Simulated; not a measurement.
# Epitaxial strain in SiNi3: moduli and critical thickness

All numbers below come from DFT PBEsol, scalar-relativistic, plane waves, PAW. Settings: 420 eV cutoff, 16×16×16 k-mesh, Gaussian smearing of 0.10 eV, no spin polarisation.

Reference structure (relaxed):

```xyz
4
Lattice="3.4612 0.0000 0.0000 0.0000 3.4612 0.0000 0.0000 0.0000 3.4612" Properties=species:S:1:pos:R:3 pbc="T T T"
Si    0.0000    0.0000    0.0000
Ni    0.0000    1.7306    1.7306
Ni    1.7306    0.0000    1.7306
Ni    1.7306    1.7306    0.0000
```

The a-b plane is strained alike in both directions, as on a substrate, while c and the atoms relax within the symmetry that the strain leaves. Stress is positive in compression; energies are free energies at the smearing used, per atom. In a metal the modulus and the response of c depend on the k mesh and the smearing, and in simple metals such as Al they can be off by tens of per cent.

| strain (%) | c (Å) | σ in plane (GPa) | ΔE (meV/atom) |
| --- | --- | --- | --- |
| -4.5 | 3.6130 | 21.29 | 55.93 |
| -3.0 | 3.5641 | 12.80 | 23.17 |
| -1.5 | 3.5134 | 5.76 | 5.38 |
| +0.0 | 3.4613 | -0.05 | 0.00 |
| +1.5 | 3.4066 | -4.79 | 4.82 |
| +3.0 | 3.3509 | -8.66 | 18.00 |
| +4.5 | 3.2907 | -11.49 | 37.65 |

**Question.** Get the biaxial modulus twice, from the stresses and from the energies of the innermost pair.

**Answer.** From stress: M = −Δσ/Δε = (5.76 − (-4.79)) / 0.030 = 352 GPa. Two in-plane directions each store σε/2, so the energy density is Mε²: M = (mean ΔE)/(V ε²) = 5.10 meV / (10.367 Å³ × 0.015²) × 0.16022 GPa Å³/meV = 350 GPa. The two agree.

**Question.** How well does Mε², with M from the stresses, predict the outermost points?

**Answer.** 46.1 meV predicted against 55.9 computed at -4.5 %; 46.1 meV predicted against 37.6 computed at +4.5 %. Compression costs more than stretching, the usual sign of bonds that stiffen as they shorten.

**Question.** How does c respond, and up to what thickness can a film with 1 % or 2 % misfit stay coherent on a thick substrate?

**Answer.** c answers with ε_c = −1.03 ε. In an isotropic solid that ratio is 2ν/(1 − ν), so ν = r/(2 + r) = 0.34. A film of thickness h stores Mε²h per area, 35.2 mJ/m² per nm at 1 %. The Matthews–Blakeslee balance for pure edge misfit dislocations, h = b/(8πf(1 + ν)) × (ln(h/b) + 1), with b taken as the in-plane vector a = 3.46 Å, solved by iteration, gives 3.4 nm at f = 1 % and 1.1 nm at 2 %. This is an isotropic estimate in which the moduli cancel; the real Burgers vector, glide system, anisotropy and slow kinetics can shift it by a factor of a few, mostly upward.

Wall times with 4 atoms in the input, where recorded: PBEsol single point, 10 s; PBEsol cell relaxation (6 runs), 2.2 to 2.6 min each. They ran on one thread of Arm Neoverse V2. Launch command: `dft run input.yaml --threads 1 --pin off --max-ram 2560MiB --backend cpu --events-out ev --progress --plain --runs-dir out`. This isn't a like-for-like benchmark. The hosts were shared, so the times are rough. The program was a development build.
